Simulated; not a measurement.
# CrB: moment against volume, part 3 of 3

At what volume does CrB lose its moments? The runs shown use PAW.

DFT PBE; a database cell (COD). The steps go on from the part before.

**18. Volume scaled by 1.04, PAW**

File input.yaml:

```yaml
crystal:
  lattice:
    - [1.504035135, -3.9807032976, 0.0]
    - [1.504035135, 3.9807032976, 0.0]
    - [0.0, 0.0, 2.970583372]
  atoms:
    - { symbol: Cr, position: [0.8555, 0.1445, 0.25], spin: 3.0 }
    - { symbol: Cr, position: [0.1445, 0.8555, 0.75], spin: 3.0 }
    - { symbol: B, position: [0.565, 0.435, 0.25] }
    - { symbol: B, position: [0.435, 0.565, 0.75] }
magnetization:
  spin_polarized: true
kpoints:
  mp_grid: { grid: [10, 10, 10] }
scf:
  occupations: { method: fermi_dirac, width: 0.1 }
hamiltonian:
  xc: pbe
  pseudopotentials: { kind: paw }
output:
  forces: true
  stress: true
  eigenvalues: true
  populations: true
```

Run with:

```sh
> dft run input.yaml --threads 2 --pin off --max-ram 6144MiB --backend cpu --events-out ev --progress --plain --runs-dir out
```

Output, cut to the lines that bear on the results:

```text
[...]
Pseudopotentials: kind: paw
Pseudopotential: Cr, paw, valence charge 14, recommended cutoff 420 eV (normal)
Pseudopotential: B, paw, valence charge 3, recommended cutoff 420 eV (normal)
Functional definition: PBE
[...]
Crystal: 4 atoms, lattice volume = 35.570 Å³
Basis set: ecut = 420 eV, 681 PW (Γ), exchange–correlation on 60×60×40 points (8 copies of the dense FFT grid, shifted against one another)
Bands: 24, of which v1, the nominal top of the filled ones, is band 17 counted from 1 (16 counted from 0)
Symmetry: 8 space group operations
[...]
WARN: the starting moments were not kept: the SCF closed with an absolute magnetisation of 6.4e-7 μB, where they sum to 6 μB in size (2 sites). That is at most 0.1 of that sum. Measured as dr2_m measures the in/out step, that magnetisation stands 1.3e-13 eV from none, at or under the [...]
  atom   4  B     -0.00000000    -0.12656057    -0.00000000
[...]
--- Stress (GPa, compression-positive) ---
      -17.510640      -0.000000       0.000000
       -0.000000     -15.289087      -0.000000
        0.000000      -0.000000     -16.450460
  P = ⅓ Tr σ = -16.4167 GPa (-164.167 kbar)
--- Band table (eV; the first three rows and the last of 372) ---
[... band rows left out ...]
[...]
--- Löwdin populations: 4 sites ---
  site symbol       q [e]    m [muB]
     0     Cr     13.4528    -0.0000
     1     Cr     13.4528    -0.0000
     2      B      3.4909     0.0000
     3      B      3.4909     0.0000
  spilling = 0.003311 (of n_electrons = 34.000000)
```

Run time: 15 s. Hardware: 2 threads of Arm Neoverse V1, shared host; peak memory 0.53 GiB.

Result: total moment 0.00 μB; site moments Cr1 0.00, Cr2 0.00, B3 0.00, B4 0.00 μB; pressure -16.42 GPa; no gap.

**19. Volume scaled by 1.04, no spin polarisation, PAW**

File input.yaml:

```yaml
crystal:
  lattice:
    - [1.504035135, -3.9807032976, 0.0]
    - [1.504035135, 3.9807032976, 0.0]
    - [0.0, 0.0, 2.970583372]
  atoms:
    - { symbol: Cr, position: [0.8555, 0.1445, 0.25] }
    - { symbol: Cr, position: [0.1445, 0.8555, 0.75] }
    - { symbol: B, position: [0.565, 0.435, 0.25] }
    - { symbol: B, position: [0.435, 0.565, 0.75] }
kpoints:
  mp_grid: { grid: [10, 10, 10] }
scf:
  occupations: { method: fermi_dirac, width: 0.1 }
hamiltonian:
  xc: pbe
  pseudopotentials: { kind: paw }
output:
  forces: true
  stress: true
  eigenvalues: true
```

Run with:

```sh
> dft run input.yaml --threads 2 --pin off --max-ram 6144MiB --backend cpu --events-out ev --progress --plain --runs-dir out
```

Output, cut to the lines that bear on the results:

```text
[...]
[... 4 set-up lines as earlier in the session ...]
[...]
Crystal: 4 atoms, lattice volume = 35.570 Å³
Basis set: ecut = 420 eV, 681 PW (Γ), exchange–correlation on 60×60×40 points (8 copies of the dense FFT grid, shifted against one another)
[...]
  atom   2  Cr    -0.00000000     0.12149439    -0.00000000
  atom   3  B      0.00000000     0.12644714     0.00000000
  atom   4  B     -0.00000000    -0.12644714    -0.00000000
[...]
--- Stress (GPa, compression-positive) ---
      -17.510870      -0.000000       0.000000
       -0.000000     -15.288471      -0.000000
        0.000000      -0.000000     -16.450504
  P = ⅓ Tr σ = -16.4166 GPa (-164.166 kbar)
--- Band table (eV; the first three rows and the last of 186) ---
[... band rows left out ...]
[...]
```

Wall time 3.6 s (2 threads of Arm Neoverse V1, shared host); peak memory 0.4 GiB.

In short: pressure -16.42 GPa; no gap.

**20. Volume scaled by 1.1, PAW**

File input.yaml:

```yaml
crystal:
  lattice:
    - [1.5324198314, -4.0558285736, 0.0]
    - [1.5324198314, 4.0558285736, 0.0]
    - [0.0, 0.0, 3.0266452985]
  atoms:
    - { symbol: Cr, position: [0.8555, 0.1445, 0.25], spin: 3.0 }
    - { symbol: Cr, position: [0.1445, 0.8555, 0.75], spin: 3.0 }
    - { symbol: B, position: [0.565, 0.435, 0.25] }
    - { symbol: B, position: [0.435, 0.565, 0.75] }
magnetization:
  spin_polarized: true
kpoints:
  mp_grid: { grid: [10, 10, 10] }
scf:
  occupations: { method: fermi_dirac, width: 0.1 }
hamiltonian:
  xc: pbe
  pseudopotentials: { kind: paw }
output:
  forces: true
  stress: true
  eigenvalues: true
  populations: true
```

Run with:

```sh
> dft run input.yaml --threads 2 --pin off --max-ram 6144MiB --backend cpu --events-out ev --progress --plain --runs-dir out
```

Output, cut to the lines that bear on the results:

```text
[...]
[... 4 set-up lines as earlier in the session ...]
[...]
Crystal: 4 atoms, lattice volume = 37.623 Å³
Basis set: ecut = 420 eV, 747 PW (Γ), exchange–correlation on 60×60×48 points (8 copies of the dense FFT grid, shifted against one another)
Bands: 24, of which v1, the nominal top of the filled ones, is band 17 counted from 1 (16 counted from 0)
[... 1 set-up line as earlier in the session ...]
[...]
WARN: the starting moments were not kept: the SCF closed with an absolute magnetisation of 4.9e-6 μB, where they sum to 6 μB in size (2 sites). That is at most 0.1 of that sum. Measured as dr2_m measures the in/out step, that magnetisation stands 1.1e-11 eV from none, at or under the [...]
  atom   4  B     -0.00000000    -0.23308575     0.00000000
[...]
--- Stress (GPa, compression-positive) ---
      -28.328448      -0.000000       0.000000
       -0.000000     -27.339483      -0.000000
        0.000000      -0.000000     -28.361205
  P = ⅓ Tr σ = -28.0097 GPa (-280.097 kbar)
--- Band table (eV; the first three rows and the last of 372) ---
[... band rows left out ...]
[...]
--- Löwdin populations: 4 sites ---
  site symbol       q [e]    m [muB]
     0     Cr     13.4449    -0.0000
     1     Cr     13.4449    -0.0000
     2      B      3.4985     0.0000
     3      B      3.4985     0.0000
  spilling = 0.003329 (of n_electrons = 34.000000)
```

It took 17 s on 2 threads of Arm Neoverse V1, shared host; peak memory 0.54 GiB.

Read from it: total moment 0.00 μB; site moments Cr1 0.00, Cr2 0.00, B3 0.00, B4 0.00 μB; pressure -28.01 GPa; no gap.

**21. Volume scaled by 1.1, no spin polarisation, PAW**

File input.yaml:

```yaml
crystal:
  lattice:
    - [1.5324198314, -4.0558285736, 0.0]
    - [1.5324198314, 4.0558285736, 0.0]
    - [0.0, 0.0, 3.0266452985]
  atoms:
    - { symbol: Cr, position: [0.8555, 0.1445, 0.25] }
    - { symbol: Cr, position: [0.1445, 0.8555, 0.75] }
    - { symbol: B, position: [0.565, 0.435, 0.25] }
    - { symbol: B, position: [0.435, 0.565, 0.75] }
kpoints:
  mp_grid: { grid: [10, 10, 10] }
scf:
  occupations: { method: fermi_dirac, width: 0.1 }
hamiltonian:
  xc: pbe
  pseudopotentials: { kind: paw }
output:
  forces: true
  stress: true
  eigenvalues: true
```

Run with:

```sh
> dft run input.yaml --threads 2 --pin off --max-ram 6144MiB --backend cpu --events-out ev --progress --plain --runs-dir out
```

Output, cut to the lines that bear on the results:

```text
[...]
[... 4 set-up lines as earlier in the session ...]
[...]
Crystal: 4 atoms, lattice volume = 37.623 Å³
Basis set: ecut = 420 eV, 747 PW (Γ), exchange–correlation on 60×60×48 points (8 copies of the dense FFT grid, shifted against one another)
[...]
  atom   2  Cr    -0.00000000     0.27425685     0.00000000
  atom   3  B      0.00000000     0.23306586     0.00000000
  atom   4  B     -0.00000000    -0.23306586     0.00000000
[...]
--- Stress (GPa, compression-positive) ---
      -28.328716      -0.000000       0.000000
       -0.000000     -27.339767      -0.000000
        0.000000      -0.000000     -28.361598
  P = ⅓ Tr σ = -28.0100 GPa (-280.100 kbar)
--- Band table (eV; the first three rows and the last of 186) ---
[... band rows left out ...]
[...]
```

Wall time 4 s (2 threads of Arm Neoverse V1, shared host); peak memory 0.4 GiB.

Read from it: pressure -28.01 GPa; no gap.

**22. Volume scaled by 1.25, PAW**

File input.yaml:

```yaml
crystal:
  lattice:
    - [1.5991291487, -4.2323869486, 0.0]
    - [1.5991291487, 4.2323869486, 0.0]
    - [0.0, 0.0, 3.1584012556]
  atoms:
    - { symbol: Cr, position: [0.8555, 0.1445, 0.25], spin: 3.0 }
    - { symbol: Cr, position: [0.1445, 0.8555, 0.75], spin: 3.0 }
    - { symbol: B, position: [0.565, 0.435, 0.25] }
    - { symbol: B, position: [0.435, 0.565, 0.75] }
magnetization:
  spin_polarized: true
kpoints:
  mp_grid: { grid: [10, 10, 10] }
scf:
  occupations: { method: fermi_dirac, width: 0.1 }
hamiltonian:
  xc: pbe
  pseudopotentials: { kind: paw }
output:
  forces: true
  stress: true
  eigenvalues: true
  populations: true
```

Run with:

```sh
> dft run input.yaml --threads 2 --pin off --max-ram 6144MiB --backend cpu --events-out ev --progress --plain --runs-dir out
```

Output, cut to the lines that bear on the results:

```text
[...]
[... 4 set-up lines as earlier in the session ...]
[...]
Crystal: 4 atoms, lattice volume = 42.753 Å³
Basis set: ecut = 420 eV, 825 PW (Γ), exchange–correlation on 64×64×48 points (8 copies of the dense FFT grid, shifted against one another)
[...]
        0.000000     -44.167801       0.000000
        0.000000       0.000000     -44.957828
  P = ⅓ Tr σ = -44.0457 GPa (-440.457 kbar)
--- Band table (eV; the first three rows and the last of 372) ---
[... band rows left out ...]
[...]
--- Löwdin populations: 4 sites ---
  site symbol       q [e]    m [muB]
     0     Cr     13.4269     0.5201
     1     Cr     13.4269     0.5201
     2      B      3.5147    -0.0549
     3      B      3.5147    -0.0549
  spilling = 0.003432 (of n_electrons = 34.000000)
```

It took 20 s on 2 threads of Arm Neoverse V1, shared host; peak memory 0.57 GiB.

In short: total moment 0.93 μB; site moments Cr1 0.47, Cr2 0.47, B3 -0.03, B4 -0.03 μB; pressure -44.05 GPa; no gap.

**23. Volume scaled by 1.25, no spin polarisation, PAW**

File input.yaml:

```yaml
crystal:
  lattice:
    - [1.5991291487, -4.2323869486, 0.0]
    - [1.5991291487, 4.2323869486, 0.0]
    - [0.0, 0.0, 3.1584012556]
  atoms:
    - { symbol: Cr, position: [0.8555, 0.1445, 0.25] }
    - { symbol: Cr, position: [0.1445, 0.8555, 0.75] }
    - { symbol: B, position: [0.565, 0.435, 0.25] }
    - { symbol: B, position: [0.435, 0.565, 0.75] }
kpoints:
  mp_grid: { grid: [10, 10, 10] }
scf:
  occupations: { method: fermi_dirac, width: 0.1 }
hamiltonian:
  xc: pbe
  pseudopotentials: { kind: paw }
output:
  forces: true
  stress: true
  eigenvalues: true
```

Run with:

```sh
> dft run input.yaml --threads 2 --pin off --max-ram 6144MiB --backend cpu --events-out ev --progress --plain --runs-dir out
```

Output, cut to the lines that bear on the results:

```text
[...]
[... 4 set-up lines as earlier in the session ...]
[...]
Crystal: 4 atoms, lattice volume = 42.753 Å³
Basis set: ecut = 420 eV, 825 PW (Γ), exchange–correlation on 64×64×48 points (8 copies of the dense FFT grid, shifted against one another)
[...]
  atom   2  Cr     0.00000000     0.54394507     0.00000000
  atom   3  B      0.00000000     0.43872542     0.00000000
  atom   4  B      0.00000000    -0.43872542     0.00000000
[...]
--- Stress (GPa, compression-positive) ---
      -43.781606       0.000000       0.000000
        0.000000     -44.774806       0.000000
        0.000000       0.000000     -45.894806
  P = ⅓ Tr σ = -44.8171 GPa (-448.171 kbar)
--- Band table (eV; the first three rows and the last of 186) ---
[... band rows left out ...]
[...]
```

It took 5 s on 2 threads of Arm Neoverse V1, shared host; peak memory 0.44 GiB.

In short: pressure -44.82 GPa; no gap.

**24. Volume scaled by 1.25, start moments a quarter as large, PAW**

input.yaml: that of step 23 with these lines changed.

```diff
@@ -6,6 +6,8 @@
   atoms:
-    - { symbol: Cr, position: [0.8555, 0.1445, 0.25] }
-    - { symbol: Cr, position: [0.1445, 0.8555, 0.75] }
+    - { symbol: Cr, position: [0.8555, 0.1445, 0.25], spin: 0.75 }
+    - { symbol: Cr, position: [0.1445, 0.8555, 0.75], spin: 0.75 }
     - { symbol: B, position: [0.565, 0.435, 0.25] }
     - { symbol: B, position: [0.435, 0.565, 0.75] }
+magnetization:
+  spin_polarized: true
 kpoints:
```

Run with:

```sh
> dft run input.yaml --threads 2 --pin off --max-ram 6144MiB --backend cpu --events-out ev --progress --plain --runs-dir out
```

Output, cut to the lines that bear on the results:

```text
[...]
[... 4 set-up lines as earlier in the session ...]
[...]
Crystal: 4 atoms, lattice volume = 42.753 Å³
Basis set: ecut = 420 eV, 825 PW (Γ), exchange–correlation on 64×64×48 points (8 copies of the dense FFT grid, shifted against one another)
[...]
  atom   2  Cr     0.00000000     0.57674526     0.00000000
  atom   3  B      0.00000000     0.40960521     0.00000000
  atom   4  B      0.00000000    -0.40960521     0.00000000
[...]
--- Stress (GPa, compression-positive) ---
      -43.011552       0.000000       0.000000
        0.000000     -44.167771       0.000000
        0.000000       0.000000     -44.957839
  P = ⅓ Tr σ = -44.0457 GPa (-440.457 kbar)
--- Band table (eV; the first three rows and the last of 372) ---
[... band rows left out ...]
[...]
```

It took 22 s on 2 threads of Arm Neoverse V1, shared host; peak memory 0.56 GiB.

In short: total moment 0.93 μB; site moments Cr1 0.47, Cr2 0.47, B3 -0.03, B4 -0.03 μB; pressure -44.05 GPa; no gap.

**25. All runs together**

| method | volume × | start | largest site moment (μB) | total moment (μB) | pressure (GPa) | gain by magnetism (meV/atom) |
| --- | --- | --- | --- | --- | --- | --- |
| PAW | 0.66 | no spin | – | – | 263.5 | – |
| PAW | 0.66 | moments | 0.00 | 0.00 | 263.5 | 0.0 |
| PAW | 0.74 | no spin | – | – | 149.0 | – |
| PAW | 0.74 | moments | 0.00 | 0.00 | 149.0 | 0.0 |
| PAW | 0.8 | no spin | – | – | 91.9 | – |
| PAW | 0.8 | moments | 0.00 | 0.00 | 91.9 | 0.0 |
| PAW | 0.86 | no spin | – | – | 50.9 | – |
| PAW | 0.86 | moments | 0.00 | 0.00 | 50.9 | 0.0 |
| PAW | 0.86 | small moments | 0.00 | 0.00 | 50.9 | 0.0 |
| PAW | 0.92 | no spin | – | – | 21.1 | – |
| PAW | 0.92 | moments | 0.00 | 0.00 | 21.1 | 0.0 |
| PAW | 0.96 | no spin | – | – | 5.9 | – |
| PAW | 0.96 | moments | 0.00 | 0.00 | 5.9 | 0.0 |
| PAW | 0.96 | small moments | 0.00 | 0.00 | 5.9 | 0.0 |
| PAW | 1 | no spin | – | – | -6.4 | – |
| PAW | 1 | moments | 0.00 | 0.00 | -6.4 | 0.0 |
| PAW | 1.04 | no spin | – | – | -16.4 | – |
| PAW | 1.04 | moments | 0.00 | 0.00 | -16.4 | 0.0 |
| PAW | 1.1 | no spin | – | – | -28.0 | – |
| PAW | 1.1 | moments | 0.00 | 0.00 | -28.0 | 0.0 |
| PAW | 1.25 | no spin | – | – | -44.8 | – |
| PAW | 1.25 | moments | 0.47 | 0.93 | -44.0 | 0.4 |
| PAW | 1.25 | small moments | 0.47 | 0.93 | -44.0 | 0.4 |

**26. What came out**

This closing draws on all 3 parts.

```
                  quantity               value
total moment at 0.66 (PAW)             0.00 μB
   total moment at 1 (PAW)             0.00 μB
total moment at 1.25 (PAW)             0.93 μB
         moments appear by  1.25 of the volume
```

**Reading.** By PAW the total moment runs from 0.00 μB at 0.66 of the volume to 0.93 μB at 1.25. By PAW a moment holds from 1.25 of the volume on; compression widens the bands and works against it. The magnetic state is the one reached from the start moments in this cell; it needn't be the ground state. The k mesh (10×10×10) wasn't tested for convergence.
